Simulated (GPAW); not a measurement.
# HfS (P-6m2) in GPAW: convergence with plane-wave cutoff (eV)

Aim: find how far plane-wave cutoff (eV) must go before the results for HfS settle, at LDA. This setting moves, with any that are tied to it; all else stays.

Everything below comes from runs of GPAW 26.7.0. Logs are shortened: lines on timing, memory, paths and dates and some standing lists are left out, and cuts for length are marked. The log counts tension as positive stress, the text compression.

## Step 1: The structure

Symmetry: P-6m2, No. 187, hexagonal system. The conventional cell has a = 3.385 Å, b = 3.385 Å, c = 3.429 Å, α = 90.00°, β = 90.00°, γ = 120.00°. Around Hf (site symmetry -6m2) lie 6 S at 2.60 Å. S (site symmetry -6m2) has 6 Hf at 2.60 Å as nearest neighbours.

The cell comes from a database or a generator and needn't be the stable form of this composition.

## Step 2: With plane-wave cutoff (eV) 200

File run.py:

```python
from ase.dft.bandgap import bandgap
from ase.io import read, write
from ase.units import GPa
from gpaw import GPAW, PW

atoms = read('HfS.xyz')

calc = GPAW(mode=PW(200),
            xc='LDA',
            kpts={'size': (7, 7, 6), 'gamma': True},
            occupations={'name': 'fermi-dirac', 'width': 0.05},
            nbands=19,
            convergence={'density': 1e-05, 'energy': 1e-05},
            maxiter=100,
            txt='gpaw.txt')
atoms.calc = calc
energy = atoms.get_potential_energy()
forces = atoms.get_forces()
stress = atoms.get_stress()
calc.write('gs.gpw')
write('result.traj', atoms)
print(f'Energy: {energy:.6f} eV')
print('Forces (eV/A):')
print(forces.round(4))
print('Stress (GPa):', (stress / GPa).round(3))
print('Fermi level:', round(calc.get_fermi_level(), 4), 'eV')
print(f'Gap: {bandgap(calc)[0]:.4f} eV, direct: {bandgap(calc, direct=True)[0]:.4f} eV')
```

File HfS.xyz:

```xyz
2
Lattice="3.3851959966 0.0000000000 0.0000000000 -1.6925979983 2.9316657298 0.0000000000 0.0000000000 0.0000000000 3.4292359600" Properties=species:S:1:pos:R:3 pbc="T T T"
Hf     0.0000000000      0.0000000000      0.0000000000
S      1.6925979985      0.9772219098      1.7146179800
```

Potentials or basis: the program's PAW data sets (release 1.2.1) made for this functional, pw.

The run is started by

```bash
$ OMP_NUM_THREADS=1 python run.py
```

gpaw.txt:

```text
__  _  _
 | _ |_)|_||  |
 |__||  | ||/\| - 26.7.0

Input parameters:
  mode=PW(ecut=200.0),
  convergence={'density': 1e-05, 'energy': 1e-05},
  kpts=MonkhorstPack(size=(7, 7, 6), gamma=True),
  maxiter=100,
  nbands=19,
  occupations=Occupations(name='fermi-dirac', width=0.05),
  xc=XC(name='LDA')

Diagonalizing LCAO Hamiltonian
Converting LCAO to pw mode

            S

       Hf

Atoms  # Å, Bohr magnetons
|   | symbol |        x |        y |        z |    initial magnetic moments |
|---|--------|----------|----------|----------|-----------------------------|
| 0 |     Hf | 0.000000 | 0.000000 | 0.000000 | ( 0.0000,  0.0000,  0.0000) |
| 1 |      S | 1.692598 | 0.977222 | 1.714618 | ( 0.0000,  0.0000,  0.0000) |

Unit cell  # Å
| periodic |         x |        y |        z |  lengths |     angles |
|----------|-----------|----------|----------|----------|------------|
|      yes |  3.385196 | 0.000000 | 0.000000 | 3.385196 |  90.000000 |
|      yes | -1.692598 | 2.931666 | 0.000000 | 3.385196 |  90.000000 |
|      yes |  0.000000 | 0.000000 | 3.429236 | 3.429236 | 120.000000 |

Number of symmetries: 12
Symmetry operations  # r_c * U_cc + t_c -> r_c
|    | kind |            matrix            |
|----|------|------------------------------|
|  0 |  σ   |  1, 1, 0,  0,-1, 0,  0, 0, 1 |
|  1 |  C2  |  1, 1, 0,  0,-1, 0,  0, 0,-1 |
|  2 |  E   |  1, 0, 0,  0, 1, 0,  0, 0, 1 |
|  3 |  σ   |  1, 0, 0,  0, 1, 0,  0, 0,-1 |
|  4 |  C3  |  0, 1, 0, -1,-1, 0,  0, 0, 1 |
|  5 |  S3  |  0, 1, 0, -1,-1, 0,  0, 0,-1 |
|  6 |  σ   |  0,-1, 0, -1, 0, 0,  0, 0, 1 |
|  7 |  C2  |  0,-1, 0, -1, 0, 0,  0, 0,-1 |
|  8 |  σ   | -1, 0, 0,  1, 1, 0,  0, 0, 1 |
|  9 |  C2  | -1, 0, 0,  1, 1, 0,  0, 0,-1 |
| 10 |  C3  | -1,-1, 0,  1, 0, 0,  0, 0, 1 |
| 11 |  S3  | -1,-1, 0,  1, 0, 0,  0, 0,-1 |

BZ-sampling:
  Number of BZ points: 294
  Number of IBZ points: 32

  Monkhorst-Pack size: [7, 7, 6]
  Monkhorst-Pack shift: [0.0, 0.0, 0.08333333333333333]

K-points  # in reciprocal-cell coordinates
|     |                                coordinates |     weight |
|-----|--------------------------------------------|------------|
[... 86 lines left out ...]
Reference energy: -420465.912432  # eV

eigensolver:
  PPCG
  Converge bands: occupied
  niter=2

density mixing:
  MSR1-Mixer
  Pratt-step length: 0.05
  Maximum mixing coefficient: 0.75
  Old densities: 10
  SVD Regularization: 0.005
  Good broyden scale: 1.0
  Trust region scale: 1.0
  Backstep threshold: 4.0
  History deletion threshold: 6.0
  Fourier metric: weight=20.0, sigma=0.015

occupation numbers:
  Fermi-Dirac:
    width: 0.0500  # eV

poisson solver:
  ecut: 1600.0  # eV

xc functional:
  name: None

convergence criteria:
- Maximum integral of absolute [dens]ity change: 1e-05 electrons / valence electron
- Maximum [total energy] change in last 3 cyles: 1e-05 eV / valence electron
- Maximum integral of absolute [eigenst]ate change: 4e-08 eV^2 / valence electron
maximum number of iterations: 100

SCF iterations
|iter     | |      energy | eigst |  dens |
|---------|-|-------------|-------|-------|
|iter:   1| |  -15.933574 | -0.10 |       |
|iter:   2| |  -15.915047 | -2.69 | -1.29 |
|iter:   3| |  -15.832642 | -2.43 | -1.33 |
|iter:   4| |  -15.835284 | -3.98 | -1.86 |
|iter:   5| |  -15.835451 | -4.64 | -2.38 |
|iter:   6| |  -15.835436c| -5.94 | -3.17 |
|iter:   7| |  -15.835436c| -7.84c| -3.81 |
|iter:   8| |  -15.835436c| -8.30c| -4.56 |
|iter:   9| |  -15.835436c| -8.92c| -5.30c|

Converged in 9 steps
Energy contributions relative to reference atoms: (reference = -420465.912432)

Energy contributions:
  Kinetic:          14.597244
  Coulomb:         -14.222937
  Zero:              0.574821
  External:          0.000000
  Xc:              -16.782691
  Entropy:          -0.003747
  Spinorbit:         0.000000
  ----------------------------
  Free energy:     -15.837309
  Extrapolated:    -15.835436

dipole moment: (-4.471086, -11.594460, -12.436354)  # |e|*Ang

Fermi level: 11.471
Eigenvalues  # (at kpt = [0.000, 0.000, 0.000])
| band index |      eig [eV] | occ [0-2] |
|------------|---------------|-----------|
|          0 |       -51.006 |     2.000 |
|          1 |       -19.931 |     2.000 |
|          2 |       -19.658 |     2.000 |
|          3 |       -19.658 |     2.000 |
|          4 |        -4.846 |     2.000 |
|          5 |         7.401 |     2.000 |
[... 9 lines left out ...]
|         15 |        19.654 |     0.000 |
|         16 |        19.654 |     0.000 |
|        ... |               |           |
|         18 |        23.759 |     0.000 |

No gap
No difference between direct/indirect transitions

Forces  # eV/Ang
|        x |       y |       z |
|----------|---------|---------|
| -0.00000 | 0.00000 | 0.00000 |  # Hf   0
|  0.00000 | 0.00000 | 0.00000 |  # S    1

Stress tensor  # eV/Ang^3
|        x |        y |        z |
|----------|----------|----------|
| 0.068185 | 0.000000 | 0.000000 |
| 0.000000 | 0.068185 | 0.000000 |
| 0.000000 | 0.000000 | 0.075224 |

# Writing to gs.gpw (mode='')
```

Run time: 4 s. Hardware: 1 thread of Arm Neoverse V2, shared host; peak memory 0.12 GiB.

Results:

```yaml
Free_energy: -15.8373 eV
Pressure: -11.3 GPa
Band_gap_on_the_k_mesh: none (metal or under the smearing width)
```

## Step 3: With plane-wave cutoff (eV) 250

run.py, as its differences from that of step 2:

```diff
@@ -7,3 +7,3 @@
 
-calc = GPAW(mode=PW(200),
+calc = GPAW(mode=PW(250),
             xc='LDA',
```

HfS.xyz is that of step 2.

Potentials or basis: the program's PAW data sets (release 1.2.1) made for this functional, pw.

The run is started by

```bash
$ OMP_NUM_THREADS=1 python run.py
```

Wall time 4.5 s (1 thread of Arm Neoverse V2, shared host); peak memory 0.12 GiB.

What came out:

| Item | Value |
| --- | --- |
| Free energy | -16.1605 eV |
| Pressure | -10.7 GPa |
| Band gap on the k mesh | none (metal or under the smearing width) |

## Step 4: With plane-wave cutoff (eV) 300

run.py, as its differences from that of step 3:

```diff
@@ -7,3 +7,3 @@
 
-calc = GPAW(mode=PW(250),
+calc = GPAW(mode=PW(300),
             xc='LDA',
```

HfS.xyz is that of step 3.

The run is started by

```bash
$ OMP_NUM_THREADS=1 python run.py
```

Wall time 4.8 s (1 thread of Arm Neoverse V2, shared host); peak memory 0.13 GiB.

Results:

```yaml
Free_energy: -16.3235 eV
Pressure: -8.7 GPa
Band_gap_on_the_k_mesh: none (metal or under the smearing width)
```

## Step 5: With plane-wave cutoff (eV) 350

run.py, as its differences from that of step 4:

```diff
@@ -7,3 +7,3 @@
 
-calc = GPAW(mode=PW(300),
+calc = GPAW(mode=PW(350),
             xc='LDA',
```

HfS.xyz is that of step 4.

The run is started by

```bash
$ OMP_NUM_THREADS=1 python run.py
```

It took 5.3 s on 1 thread of Arm Neoverse V2, shared host; peak memory 0.13 GiB.

Results:

| Quantity | Value |
| --- | --- |
| Free energy | -16.3825 eV |
| Pressure | -7.6 GPa |
| Band gap on the k mesh | none (metal or under the smearing width) |

## Step 6: With plane-wave cutoff (eV) 400

run.py, as its differences from that of step 5:

```diff
@@ -7,3 +7,3 @@
 
-calc = GPAW(mode=PW(350),
+calc = GPAW(mode=PW(400),
             xc='LDA',
```

HfS.xyz is that of step 5.

Potentials or basis: the program's PAW data sets (release 1.2.1) made for this functional, pw.

The run is started by

```bash
$ OMP_NUM_THREADS=1 python run.py
```

It took 5.7 s on 1 thread of Arm Neoverse V2, shared host; peak memory 0.13 GiB.

Results:

```yaml
Free_energy: -16.4027 eV
Pressure: -7.1 GPa
Band_gap_on_the_k_mesh: none (metal or under the smearing width)
```

## Step 7: With plane-wave cutoff (eV) 500

run.py, as its differences from that of step 6:

```diff
@@ -7,3 +7,3 @@
 
-calc = GPAW(mode=PW(400),
+calc = GPAW(mode=PW(500),
             xc='LDA',
```

HfS.xyz is that of step 6.

The run is started by

```bash
$ OMP_NUM_THREADS=1 python run.py
```

It took 10 s on 1 thread of Arm Neoverse V2, shared host; peak memory 0.14 GiB.

The run converged. Its results:

```yaml
Free_energy: -16.4133 eV
Pressure: -6.9 GPa
Band_gap_on_the_k_mesh: none (metal or under the smearing width)
```

## Step 8: With plane-wave cutoff (eV) 600

run.py, as its differences from that of step 7:

```diff
@@ -7,3 +7,3 @@
 
-calc = GPAW(mode=PW(500),
+calc = GPAW(mode=PW(600),
             xc='LDA',
```

HfS.xyz is that of step 7.

The run is started by

```bash
$ OMP_NUM_THREADS=1 python run.py
```

Wall time 8.9 s (1 thread of Arm Neoverse V2, shared host); peak memory 0.15 GiB.

Results (log left out):

| Item | Value |
| --- | --- |
| Free energy | -16.4174 eV |
| Pressure | -6.9 GPa |
| Band gap on the k mesh | none (metal or under the smearing width) |

## Step 9: With plane-wave cutoff (eV) 800

run.py, as its differences from that of step 8:

```diff
@@ -7,3 +7,3 @@
 
-calc = GPAW(mode=PW(600),
+calc = GPAW(mode=PW(800),
             xc='LDA',
```

HfS.xyz is that of step 8.

Potentials or basis: the program's PAW data sets (release 1.2.1) made for this functional, pw.

The run is started by

```bash
$ OMP_NUM_THREADS=1 python run.py
```

Run time: 17 s. Hardware: 1 thread of Arm Neoverse V2, shared host; peak memory 0.17 GiB.

Results (log left out):

```yaml
Free_energy: -16.4218 eV
Pressure: -6.9 GPa
Band_gap_on_the_k_mesh: none (metal or under the smearing width)
```

## Step 10: With plane-wave cutoff (eV) 1000

run.py, as its differences from that of step 9:

```diff
@@ -7,3 +7,3 @@
 
-calc = GPAW(mode=PW(800),
+calc = GPAW(mode=PW(1000),
             xc='LDA',
```

HfS.xyz is that of step 9.

The run is started by

```bash
$ OMP_NUM_THREADS=1 python run.py
```

Run time: 20 s. Hardware: 1 thread of Arm Neoverse V2, shared host; peak memory 0.18 GiB.

Results (log left out):

```
Free energy            : -16.4235 eV
Pressure               : -6.9 GPa
Band gap on the k mesh : none (metal or under the smearing width)
```

## Step 11: Result

```csv
plane-wave cutoff (eV),"energy less the tightest run, at zero smearing (meV/atom)",pressure (GPa),SCF cycles,CPU time (s),peak memory (GiB)
200,293.08,-11.30,9,4,0.12
250,131.47,-10.65,9,4.5,0.12
300,49.96,-8.69,9,4.8,0.13
350,20.48,-7.57,9,5.3,0.13
400,10.37,-7.12,9,5.7,0.13
500,5.08,-6.94,9,10,0.14
600,3.05,-6.92,9,8.9,0.15
800,0.84,-6.89,9,17,0.17
1000,0.00,-6.87,9,20,0.18
```

Against the tightest run, the energy stays within 1 meV/atom from 800 on; the pressure stays within 0.1 GPa from 500 on. The tightest run that finished is the yardstick and may itself not be fully converged.
